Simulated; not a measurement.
Crystal: Te2Pd (Merenskyite).

```
CELL_PARAMETERS angstrom
4.03650 0.00000 0.00000
-2.01825 3.49571 0.00000
0.00000 0.00000 5.12620
ATOMIC_POSITIONS crystal
Te 0.66667 0.33333 0.75000
Te 0.33333 0.66667 0.25000
Pd 0.00000 0.00000 0.00000
```

```yaml
Program: an electronic-structure code
Task: relaxation of cell and atoms
Functional: revPBE
Dispersion: D4
Potentials_or_basis: built-in PAW
Cutoff: "420 eV (not typed: the program's choice for these potentials)"
k_mesh: 8 × 8 × 5
Occupations: fermi-dirac, width 0.05 eV
Spin: no spin polarisation
```

At the start: volume 24.11 Å³/atom.

**Question.** How do energy, volume and symmetry change on relaxing?

**Answer.** It ends after 6 steps and the volume is 23.64 Å³/atom (-2.0 %); space group P-3m1 (No. 164, to 0.05 Å).

Step by step:
| step | energy change (eV) | largest force (eV/Å) | volume (Å³) |
| --- | --- | --- | --- |
| 1 | 0.0000 | 1.0524 | 72.33 |
| 2 | -0.0689 | 0.6449 | 72.11 |
| 3 | -0.1218 | 0.0421 | 71.51 |
| 4 | -0.1234 | 0.0133 | 70.75 |
| 5 | -0.1235 | 0.0010 | 70.91 |
| 6 | -0.1231 | 0.0010 | 70.91 |

Final structure:
```
Te Pd
1.0
     4.03823    0.00000    0.00000
    -2.01912    3.49721    0.00000
     0.00000    0.00000    5.02076
Te Pd
2 1
Direct
  0.66667 0.33333 0.72519
  0.33333 0.66667 0.27481
  0.00000 0.00000 0.00000
```

Caveat: the plane-wave basis is chosen anew once the cell has moved, so the energies of steps on either side of that aren't comparable; the PAW data sets come from PBE, with cores solved anew for the run's functional, which leaves a small shift of forces and pressure.

The revPBE+D4 cell relaxation behind this (3 atoms in its input) took 35 s (wall time) on 2 threads of Intel Xeon at 2.5 GHz (Skylake/Cascade Lake), with a peak memory of 0.43 GiB. Launch command: `dft run input.yaml --threads 2 --pin off --max-ram 5632MiB --backend cpu --events-out ev --progress --plain --runs-dir out`. The host was shared, so the time is rough. The program was a development build.
